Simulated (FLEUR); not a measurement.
**HgSe: equation of state with PBE**

The system is HgSe.

```
Hg Se
1.0
     0.00000    3.03900    3.03900
     3.03900    0.00000    3.03900
     3.03900    3.03900    0.00000
Hg Se
1 1
Direct
  0.00000 0.00000 0.00000
  0.75000 0.75000 0.75000
```

* Program: FLEUR MaX-R8.1 (later development tree)
* Task: equation of state
* Functional: PBE
* Potentials or basis: all-electron
* Basis: FLAPW
* Kmax: 4.5 1/bohr
* k mesh: 8 × 8 × 8
* Occupations: fermi-dirac, width 0.05 eV
* Spin: no spin polarisation

```
Equilibrium volume : 30.73 Å³/atom (rough: see the caveat)
Bulk modulus       : 41 GPa (rough)
```

Energy against volume, from the lowest point:
| volume (Å³/atom) | energy (meV/atom) |
| --- | --- |
| 26.383 | 104.56 |
| 26.944 | 74.65 |
| 28.067 | 31.58 |
| 29.189 | 6.72 |
| 29.751 | 0.00 |

Caveat: the minimum lies near or beyond the end of the volumes run. Spin-orbit coupling is left out, which matters for the levels of Hg.
